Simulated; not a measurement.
## YSi under changes of volume

One of the cells (21.708 Å³/atom); the others are scaled copies at fixed shape and fractional positions:

```
CELL_PARAMETERS angstrom
2.14330 -5.28377 0.00000
2.14330 5.28377 0.00000
0.00000 0.00000 3.83365
ATOMIC_POSITIONS crystal
Y 0.85937 0.14063 0.25000
Y 0.14063 0.85937 0.75000
Si 0.57552 0.42448 0.25000
Si 0.42448 0.57552 0.75000
```

The cell is a database's computed one.

```yaml
Program: an electronic-structure code
Functional: r2SCAN
Potentials_or_basis: built-in PAW
Cutoff: "500 eV (not typed: the program's choice for these potentials)"
k_mesh: 7 × 7 × 7
Occupations: fermi-dirac, width 0.05 eV
Spin: no spin polarisation
```

| volume (Å³/atom) | energy over the lowest point (meV/atom) | pressure (GPa) | largest force (eV/Å) |
| --- | --- | --- | --- |
| 20.405 | ? | ? | ? |
| 20.839 | 11.56 | 4.3 | 0.013 |
| 21.273 | 2.96 | 2.1 | 0.016 |
| 21.708 | 0.00 | 0.1 | 0.043 |
| 22.142 | 2.14 | -1.7 | 0.068 |
| 22.576 | 8.88 | -3.3 | 0.090 |
| 23.010 | 19.79 | -4.7 | 0.111 |

What does the run at 20.405 Å³/atom give?

Energy over the lowest point 26.39 meV/atom; pressure 6.7 GPa; largest force 0.046 eV/Å.

Worked out: A Birch-Murnaghan fit of order 3 (a polynomial in V^(-2/3)) to the other rows has its minimum at 21.74 Å³/atom with B0 = V·E''(V) = 93 GPa and B' = 4.1 at fixed shape and positions, which overstates the stiffness. It gives 26.39 meV/atom at 20.405 Å³/atom, against the run's 26.39, and -dE/dV = 6.7 GPa, against 6.7.

Energies are extrapolated to zero smearing.

Caveats: the PAW data sets come from PBE, with cores solved anew for the run's functional, which leaves a small shift of forces and pressure.

Cost: 7 timed runs behind this (r2SCAN single point; inputs of 4 atoms) took 15 to 22 s of wall time each (median 16 s), on 2 threads of Arm Neoverse N1. Launch command: `dft run input.yaml --threads 2 --pin off --max-ram 5120MiB --backend cpu --events-out ev --progress --plain --runs-dir out`. The hosts were shared, so the times are rough. The program was a development build.
